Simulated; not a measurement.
Set up this calculation, as the native input.

```
Task                : single point
Functional          : PBE
Potentials or basis : all-electron LAPW, scalar-relativistic
Cutoff              : 272 eV (chosen from the basis error)
Basis error allowed : 0.001 eV/atom
k mesh              : 11 × 11 × 11
Occupations         : fermi-dirac, width 0.05 eV
Spin                : no spin polarisation
```

PdPt:

```
CELL_PARAMETERS angstrom
1.38340 0.79871 4.56037
-1.38340 0.79871 4.56037
0.00000 -1.59741 4.56037
ATOMIC_POSITIONS crystal
Pt 0.50000 0.50000 0.50000
Pd 0.00000 0.00000 0.00000
```

The cell comes from a database or a generator and needn't be the stable form of this composition.

One way to write it, as run:

input.yaml

```yaml
crystal:
  lattice:
    - [1.3834012978, 0.7987071117, 4.5603668681]
    - [-1.3834012978, 0.7987071117, 4.5603668681]
    - [0.0, -1.5974142234, 4.5603668681]
  atoms:
    - { symbol: Pt, position: [0.5, 0.5, 0.5] }
    - { symbol: Pd, position: [0.0, 0.0, 0.0] }
kpoints:
  mp_grid: { grid: [11, 11, 11] }
scf:
  occupations: { method: fermi_dirac, width: 0.05 }
hamiltonian:
  xc: pbe
  pseudopotentials: { kind: all_electron, lapw: { basis_error: 0.001 } }
output:
  forces: true
  stress: true
  eigenvalues: true
  populations: true
```

Potentials or basis: all-electron LAPW, scalar-relativistic.

Launch:

```sh
$ dft run input.yaml --threads 1 --pin off --max-ram 3072MiB --backend cpu --events-out ev --progress --plain --runs-dir out
```

Results of the run:

* Pressure: 4.3 GPa
* Band gap on the k mesh: none (metal or under the smearing width)

Wall time 2.2 min on 1 thread of Arm Neoverse N1, on a shared host, peak memory 0.71 GiB.
